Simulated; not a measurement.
**InSb: what changed settings do**

All trials start from this input:

```yaml
crystal:
  lattice:
    - [0.0, 3.3166107078, 3.3166107078]
    - [3.3166107078, 0.0, 3.3166107078]
    - [3.3166107078, 3.3166107078, 0.0]
  atoms:
    - { symbol: In, position: [0.0, 0.0, 0.0] }
    - { symbol: Sb, position: [0.25, 0.25, 0.25] }
basis:
  ecutwfc: 420
kpoints:
  mp_grid: { grid: [4, 4, 4] }
hamiltonian:
  xc: pbe
scf:
  occupations: { method: gaussian, width: 0.1 }
output:
  forces: true
  stress: true
  eigenvalues: true
```

Command:

```bash
dft run input.yaml --threads 1 --pin off --max-ram 1331MiB --backend cpu --events-out ev --progress --plain --runs-dir out
```

The run converges in 6 SCF iterations on 8 irreducible k-points: pressure 0.46 GPa, no gap.

Settings here are deliberately varied, not converged. Each trial's input is given as a difference from the reference's; energies are extrapolated to zero smearing where there is one, and pressure is positive in compression.

**Question.** Trial 1:

```diff
 basis:
-  ecutwfc: 420
+  ecutwfc: "12 Ha"
+  ecutrho_ratio: 12
 kpoints:
-  mp_grid: { grid: [4, 4, 4] }
+  mp_grid: { grid: [5, 1, 2] }
+  band_path: { path: [[0, 0, 0], [0.5, 0, 0], [0.5, 0.5, 0.5]], npoints: 8 }
 hamiltonian:
+  hubbard: { sites: [{ species: In, l: d, u_eff: 7.2 }] }
 scf:
+  max_iter: 80
+  convergence: { dr2_threshold: "1e-5 eV" }
```

What does the program give?

**Answer.** The run converges in 8 SCF iterations on 6 irreducible k-points: pressure 8.38 GPa, largest force 0.934 eV/Å, no gap. It warns that the cutoff lies under the recommended one, 420 eV for these potentials; that the count of filled bands differs between k-points; that the SCF threshold is loose for the forces; that the SCF threshold is loose for the stress; that the mesh lowers the symmetry. Under a U the state reached may not be the lowest.

**Question.** Trial 2:

```diff
 basis:
-  ecutwfc: 420
+  ecutwfc: 530
 kpoints:
-  mp_grid: { grid: [4, 4, 4] }
+  mp_grid: { grid: [2, 5, 2] }
 hamiltonian:
-  xc: pbe
+  xc: pbesol
```

How does this run end?

**Answer.** The run converges in 7 SCF iterations on 9 irreducible k-points: pressure 0.76 GPa, largest force 0.270 eV/Å, no gap. It warns that the mesh lowers the symmetry.

**Question.** Trial 3:

```diff
 kpoints:
-  mp_grid: { grid: [4, 4, 4] }
+  mp_grid: { grid: [1, 1, 1], shift: [0.5, 0.5, 0] }
 hamiltonian:
+  dispersion: d3bjatm
 scf:
+  max_iter: 30
+  convergence: { dr2_threshold: "1e-6 eV" }
+  self_checks: high
 output:
-  forces: true
+  forces: false
```

What happens?

**Answer.** The run converges in 6 SCF iterations on 1 irreducible k-point: pressure -6.47 GPa, gap on the sampled k-points 3.49 eV (the reference is a metal, so it comes from the sampling or the changed settings). It warns that the SCF threshold is loose for the stress.

**Question.** Trial 4 (strained):

```diff
 crystal:
   lattice:
-    - [0.0, 3.3166107078, 3.3166107078]
-    - [3.3166107078, 0.0, 3.3166107078]
-    - [3.3166107078, 3.3166107078, 0.0]
+    - [-0.0562167069, 3.2447634468, 3.0820286461]
+    - [3.2559341434, -0.1984572225, 3.2242691618]
+    - [3.0815896931, 3.2126595121, -0.0241127723]
-basis:
-  ecutwfc: 420
+basis: {}
 kpoints:
-  mp_grid: { grid: [4, 4, 4] }
+  mp_grid: { kspacing: 1.3 }
 hamiltonian:
-  xc: pbe
+  xc: pbesol
+  dispersion: d3bj
 scf:
-  occupations: { method: gaussian, width: 0.1 }
+  occupations: { method: cold, width: 0.029 }
+  eigensolver: { mixed_precision: false }
+  max_iter: 80
+  convergence: { dr2_threshold: "1e-8 eV" }
 output:
-  forces: true
+  forces: false
```

What does the program give?

**Answer.** The run converges in 14 SCF iterations on 8 irreducible k-points: pressure 6.62 GPa. It warns that the SCF threshold is loose for the stress.

**Question.** Trial 5:

```diff
 basis:
-  ecutwfc: 420
+  ecutwfc: 310
 hamiltonian:
+  hubbard: { sites: [{ species: In, l: d, u: 3.4, j: 0.3 }] }
 scf:
-  occupations: { method: gaussian, width: 0.1 }
+  occupations: { method: fermi_dirac, width: 0.083 }
+  eigensolver: { mixed_precision: false }
+  max_iter: 75
```

How does this run end?

**Answer.** The run converges in 7 SCF iterations on 8 irreducible k-points: pressure 0.61 GPa, no gap. It warns that the cutoff lies under the recommended one, 420 eV for these potentials; that the count of filled bands differs between k-points.

**Question.** Trial 6:

```diff
 basis:
-  ecutwfc: 420
+  ecutwfc: "49 Ry"
 scf:
-  occupations: { method: gaussian, width: 0.1 }
+  occupations: { method: gaussian, width: 0.097 }
+  convergence: { dr2_threshold: "1e-4 eV" }
```

What happens?

**Answer.** The run converges in 6 SCF iterations on 8 irreducible k-points: energy 1.45 meV per atom below the reference, pressure 0.46 GPa, no gap. It warns that the SCF threshold is loose for the forces; that the SCF threshold is loose for the stress.

**Question.** Trial 7:

```diff
+accuracy: high
+magnetization:
+  spin_polarized: true
```

What does the program give?

**Answer.** The run converges in 11 SCF iterations on 8 irreducible k-points: the reference's energy to 0.01 meV per atom, pressure 0.46 GPa, no gap, cell moment 0.00 μB. It warns that no starting moments were given.

**Question.** Trial 8:

```diff
 kpoints:
-  mp_grid: { grid: [4, 4, 4] }
+  mp_grid: { grid: [2, 5, 2] }
 hamiltonian:
-  xc: pbe
+  xc: pbesol
 scf:
-  occupations: { method: gaussian, width: 0.1 }
+  occupations: { method: methfessel_paxton, width: 0.042 }
+  max_iter: 80
+  convergence: { dr2_threshold: "1e-4 eV" }
+magnetization:
+  spin_polarized: true
+  initial_magnetization: 3.0
+  spin_locking: { lock_magnetization: hard }
```

What happens?

**Answer.** The run converges in 6 SCF iterations on 9 irreducible k-points: pressure 7.00 GPa, largest force 0.417 eV/Å, no gap, cell moment 3.00 μB. It warns that the SCF threshold is loose for the forces; that the state wasn't tested for a lower one; that the SCF threshold is loose for the stress; that the mesh lowers the symmetry.

**Question.** Trial 9 (volume scaled):

```diff
 crystal:
   lattice:
-    - [0.0, 3.3166107078, 3.3166107078]
-    - [3.3166107078, 0.0, 3.3166107078]
-    - [3.3166107078, 3.3166107078, 0.0]
+    - [0.0, 3.0916441803, 3.0916441803]
+    - [3.0916441803, 0.0, 3.0916441803]
+    - [3.0916441803, 3.0916441803, 0.0]
 kpoints:
-  mp_grid: { grid: [4, 4, 4] }
+  mp_grid: { grid: [2, 2, 2] }
+  band_path: { path: [VBM, CBM], npoints: 5 }
 hamiltonian:
-  xc: pbe
+  xc: pbesol
+  hubbard: { sites: [{ species: In, l: d, u: 4.6, j: 0.86 }] }
 scf:
-  occupations: { method: gaussian, width: 0.1 }
+  occupations: { method: methfessel_paxton, width: 0.24 }
+  mixing: { ndim: 4 }
+  max_iter: 30
+  convergence: { dr2_threshold: "1e-7 eV" }
```

What does the program give?

**Answer.** The run converges in 8 SCF iterations on 3 irreducible k-points: pressure 15.42 GPa. It warns that the SCF threshold is loose for the stress.

**Question.** Trial 10:

```diff
 basis:
+  ecutrho_ratio: 8
 scf:
-  occupations: { method: gaussian, width: 0.1 }
+  occupations: { method: cold, width: 0.36 }
```

How does this run end?

**Answer.** The run converges in 6 SCF iterations on 8 irreducible k-points: energy 2.59 meV per atom below the reference, pressure 0.39 GPa, no gap.

Wall times with 2 atoms in the input: PBE+D3(BJ)+ATM single point, 1.3 s; PBEsol+D3(BJ) single point, 3.5 s; PBE single point (4 runs), 2.7 to 5.1 s each; PBE+U single point (2 runs), 3.3 to 6.1 s each; PBEsol single point (2 runs), 4.3 to 6.9 s each; PBEsol+U single point, 16 s. They ran on one thread (processor not recorded). Each time covers all that its run computed. The program was a development build.
